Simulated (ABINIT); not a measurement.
The system is SrMoO3.

```
Mo Sr O
1.0
     4.08058    0.00000    0.00000
     0.00000    4.08058    0.00000
     0.00000    0.00000    4.08058
Mo Sr O
1 1 3
Direct
  0.00000 0.00000 0.00000
  0.50000 0.50000 0.50000
  0.00000 0.00000 0.50000
  0.00000 0.50000 0.00000
  0.50000 0.00000 0.00000
```

The cell is a database's computed one.

Base run:

- Program: ABINIT 10.8.3 (patched build)
- Functional: PW91
- Potentials or basis: JTH PAW PBE v2.0
- Cutoff: 626 eV
- k mesh: 7 × 7 × 7
- Occupations: fermi-dirac, width 0.05 eV
- Spin: no spin polarisation

Its results: band gap on the k mesh none (metal or under the smearing width); pressure -10.5 GPa.

Question: After a change of settings the same cell gave: band gap on the k mesh none (metal or under the smearing width); pressure -7.2 GPa. Which change was it?
A. functional from PW91 to LDA; potentials or basis from JTH PAW PBE v2.0 to JTH PAW LDA v2.0
B. functional from PW91 to revPBE
C. functional from PW91 to PBEsol; k mesh from 7 × 7 × 7 to 4 × 4 × 4
D. functional from PW91 to PBEsol; k mesh from 7 × 7 × 7 to 6 × 6 × 6

Answer: B.

revPBE binds less tightly than PW91, so the same cell stands under more pressure.

Caveats: the PAW data sets were made with another functional, which shifts forces and pressure a little.

Runs at the PBE level aren't shown here.

Cost: 10 timed runs behind this (inputs of 5 atoms) took 32 s to 2.4 min of wall time each (median 1.8 min), on one thread of Arm Neoverse V1 or Arm Neoverse V2. For example: PBEsol single point (3 runs), 32 s to 1.8 min each; revPBE band structure, 93 s; LDA band structure, 1.8 min; PW91 band structure, 2.4 min. The times give a sense of scale, and aren't a controlled comparison. The hosts were shared, so the times are rough.
